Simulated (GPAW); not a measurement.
Runs of GPAW 26.7.0 on HgTe. Symmetry: I-4m2, No. 119, tetragonal system. The conventional cell has a = 6.091 Å, b = 6.091 Å, c = 3.119 Å, α = 90.00°, β = 90.00°, γ = 90.00°. Hg (site symmetry -4m2) is surrounded by 2 Hg at 3.12 Å and 4 Te at 3.14 Å. Te (site symmetry -4m2) has 2 Te at 3.12 Å and 4 Hg at 3.14 Å as nearest neighbours. Measurements of this composition are mostly on another form, of space group No. 216.

| task | level | potentials or basis | cell | k mesh | cutoff (eV) | smearing | maxiter | optimizer | fmax | max steps | convergence | gap on the mesh (eV) | pressure (GPa) | relaxed volume (Å³/atom) |
| --- | --- | --- | --- | --- | --- | --- | --- | --- | --- | --- | --- | --- | --- | --- |
| relaxation of cell and atoms | PBEsol | PAW data sets generated in the run's folder for this functional, pw | relaxed | 7 × 7 × 7 | 600 | fermi-dirac 0.05 eV | 150 | BFGS | 0.02 eV/Å | 60 | density=1e-05 forces=0.0001 | none | 0.0 | 26.79 |
| single point | LDA | the program's PAW data sets (release 1.2.1) made for this functional, pw | as given | 10 × 10 × 10 | 600 | gaussian 0.1 eV | 150 | - | - | - | - | none | -5.0 | - |
| relaxation of cell and atoms | PBEsol+D4 | PAW data sets generated in the run's folder for this functional, pw | relaxed | 7 × 7 × 7 | 600 | fermi-dirac 0.05 eV | 150 | BFGS | 0.02 eV/Å | 60 | density=1e-05 forces=0.0001 | none | 0.1 | 25.99 |
| single point | LDA | the program's PAW data sets (release 1.2.1) made for this functional, pw | as given | 8 × 8 × 8 | 500 | fermi-dirac 0.05 eV | 120 | - | - | - | default | none | -5.4 | - |
| single point | PBEsol | PAW data sets generated in the run's folder for this functional, pw | as given | 10 × 10 × 10 | 600 | gaussian 0.1 eV | 150 | - | - | - | - | none | -3.4 | - |
| single point | r2SCAN | GPAW PAW data sets (gpaw-data 1.2.1), pw | as given | 8 × 8 × 8 | 450 | fermi-dirac 0.05 eV | 120 | - | - | - | default | none | (b) | - |
| relaxation of cell and atoms | PBEsol+D3 | PAW data sets generated in the run's folder for this functional, pw | relaxed | 7 × 7 × 7 | 600 | fermi-dirac 0.05 eV | 150 | BFGS | 0.02 eV/Å | 60 | density=1e-05 forces=0.0001 | none | 0.1 | 26.03 |
| relaxation of cell and atoms | PBEsol+D3(BJ) | PAW data sets generated in the run's folder for this functional, pw | relaxed | 7 × 7 × 7 | 600 | fermi-dirac 0.05 eV | 150 | BFGS | 0.02 eV/Å | 60 | density=1e-05 forces=0.0001 | none | 0.0 | 25.53 |
| relaxation of cell and atoms | PBEsol+D3(BJ)+ATM | PAW data sets generated in the run's folder for this functional, pw | relaxed | 7 × 7 × 7 | 600 | fermi-dirac 0.05 eV | 150 | BFGS | 0.02 eV/Å | 60 | density=1e-05 forces=0.0001 | none | 0.0 | (a) |
| single point | PBEsol | PAW data sets generated in the run's folder for this functional, pw | as given | 10 × 10 × 10 | 600 | fermi-dirac 0.05 eV | 150 | - | - | - | - | none | -3.4 | - |

Alike in all rows: no spin polarisation.

Estimate the missing entries.

(a) 25.69; (b) -1.8.

Caveats: the real-space grid changes only in steps as the cell moves (some runs); pairwise dispersion overbinds metals, which lowers pressure and volume (some runs); the cutoff is short for stress and forces, so pressures can be off by a GPa or more (some runs); the PAW data sets were made with another functional, which shifts forces and pressure a little (some runs).

A k mesh can miss the band edges, and the runs leave out spin-orbit coupling on Hg, Te.

A gap of «none» marks a metal or a gap under the smearing width.

Not every run made on this cell is shown here.

Cost: 10 timed runs behind this (inputs of 2 atoms) took 12 s to 9.2 min of wall time each (median 2.6 min), on one thread of various AMD EPYC, Arm Neoverse and Intel Xeon processors. For example: LDA single point (2 runs), 12 to 82 s each; r2SCAN single point, 59 s; PBEsol single point (2 runs), 73 s to 1.7 min each; PBEsol+D3 cell relaxation, 5 min; PBEsol cell relaxation, 5.8 min; PBEsol+D4 cell relaxation, 9.2 min. This isn't a like-for-like benchmark. The hosts were shared with other jobs, which can slow a run.
